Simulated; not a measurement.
SF6 on a (110) slab of ZnSe (F-43m (No. 216)), 4 planes, outer planes ZnSe (top) and ZnSe (bottom), 1 a cell of 45.2 Å², relaxed and still whole (its atoms last):

```
CELL_PARAMETERS angstrom
7.99728 0.00000 0.00000
0.00000 5.65493 0.00000
0.00000 0.00000 27.15796
ATOMIC_POSITIONS crystal
Zn 0.25000 0.50000 0.29457
Zn 0.75000 0.50000 0.29457
Se 0.50000 0.25000 0.29457
Se 0.00000 0.25000 0.29457
Zn 0.50000 0.00000 0.36819
Zn 0.00000 0.00000 0.36819
Se 0.75000 0.75000 0.36819
Se 0.25000 0.75000 0.36819
Zn 0.75000 0.50284 0.44506
Zn 0.25001 0.50585 0.44566
Se 0.00067 0.25388 0.44201
Se 0.49935 0.25387 0.44202
Zn 0.00039 0.93224 0.49912
Zn 0.49965 0.93224 0.49913
Se 0.25002 0.72854 0.52293
Se 0.75002 0.72789 0.52149
S 0.74903 0.22484 0.64863
F 0.60904 0.42553 0.64960
F 0.88916 0.02387 0.64747
F 0.60689 0.02675 0.64702
F 0.89101 0.42265 0.65007
F 0.74788 0.21576 0.70729
F 0.75017 0.23334 0.58988
```

Method: DFT PBE+D3(BJ), scalar-relativistic, plane waves, PAW. Settings: cutoff 420 eV, Γ-centred mesh 2×3×1 on the computed 23-atom cell, Gaussian smearing of 0.05 eV; no spin polarisation. A dipole correction removes the field between periodic images along c.

It binds with 0.21 eV a molecule against the clean slab and the free molecule (no zero-point or thermal terms); its shortest contact is F–Se 3.36 Å. Take first-order desorption with no barrier to adsorption, no reaction on the face and an assumed prefactor of 10^13 s⁻¹.

Question: How long does a molecule stay at 473 K?

Answer: τ = ν⁻¹·exp(E/k_BT) with k_BT = 0.0408 eV: E/k_BT = 5.2, so τ ≈ 2×10^-11 s. At about one hit a site a second (10⁻⁶ mbar) the coverage is near τ × 1 s⁻¹, so a layer needs more than atmospheric pressure.

Question: Where does its peak lie in a desorption experiment heated at 2 K/s?

Answer: The peak obeys E/(k_B·T_p²) = (ν/β)·exp(−E/k_BT_p). Solving gives T_p ≈ 81 K (E/k_BT_p = 30.2). An error of 0.1 eV in E moves it by about 38 K, and larger molecules have larger prefactors, which lowers it.

Question: Is this physisorption or chemisorption?

Answer: The tightest contact, F–Se 3.36 Å, is 1.90 times the sum of covalent radii, and deformation and lateral interaction add up to -0.03 eV; under 0.01 e cross the plane between them. This is physisorption.

The clean reference is an ideal cut relaxed in this small cell. Real faces with dangling bonds reconstruct or are passivated, and a lower clean face would weaken the binding, shorten τ and lower T_p.

Wall-clock times, where recorded: PBE+D3(BJ) cell relaxation (2 atoms), 17 s; PBE+D3(BJ) single point (3 runs, 7 to 23 atoms), 9.1 to 70 s each; PBE+D3(BJ) relaxation (4 runs, 7 to 23 atoms), 11 s to 18 min each. They ran on 4 threads of various Arm Neoverse and Intel Xeon processors. Launch command of the longest: `dft run input.yaml --threads 4 --pin off --max-ram 10240MiB --backend cpu --events-out ev --progress --plain --runs-dir out`. This isn't a like-for-like benchmark. The hosts were shared with other jobs. The program was a development build.
